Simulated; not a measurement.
Wanted: the native input for a run.

```yaml
Task: band structure
Functional: PBEsol
Potentials_or_basis: all-electron LAPW, scalar-relativistic
Cutoff: 253 eV (chosen from the basis error)
Basis_error_allowed: 0.001 eV/atom
k_mesh: 9 × 9 × 7
Occupations: fermi-dirac, width 0.05 eV
Spin: no spin polarisation
```

The system is TiPd.

```xyz
2
Lattice="2.8147 0.0000 0.0000 0.0000 2.8147 0.0000 0.0000 0.0000 3.8658" Properties=species:S:1:pos:R:3 pbc="T T T"
Pd    1.4074    1.4074    1.9329
Ti    0.0000    0.0000    0.0000
```

The cell comes from a database or a generator and needn't be the stable form of this composition.

One way to write it, as run:

input.yaml

```yaml
crystal:
  lattice:
    - [2.81470904, 0.0, 0.0]
    - [0.0, 2.81470904, 0.0]
    - [0.0, 0.0, 3.86576424]
  atoms:
    - { symbol: Pd, position: [0.5, 0.5, 0.5] }
    - { symbol: Ti, position: [0.0, 0.0, 0.0] }
kpoints:
  mp_grid: { grid: [9, 9, 7] }
  band_path:
    path:
      - [0.0, 0.0, 0.0]
      - [0.0, 0.5, 0.0]
      - [0.5, 0.5, 0.0]
      - [0.0, 0.0, 0.0]
      - [0.0, 0.0, 0.5]
      - [0.0, 0.5, 0.5]
      - [0.5, 0.5, 0.5]
      - [0.0, 0.0, 0.5]
    npoints: 8
scf:
  occupations: { method: fermi_dirac, width: 0.05 }
hamiltonian:
  xc: pbesol
  pseudopotentials: { kind: all_electron, lapw: { basis_error: 0.001 } }
output:
  forces: true
  stress: true
  eigenvalues: true
```

Potentials or basis: all-electron LAPW, scalar-relativistic.

Command:

```console
$ dft run input.yaml --threads 1 --pin off --max-ram 3072MiB --backend cpu --events-out ev --progress --plain --runs-dir out
```

Results of the run:

```json
{"Pressure": "-4.0 GPa", "Band gap along the path": "none (metal or under the smearing width)"}
```

Run time: 24 s on 1 thread of Arm Neoverse V2 (shared host), peak memory 0.35 GiB.
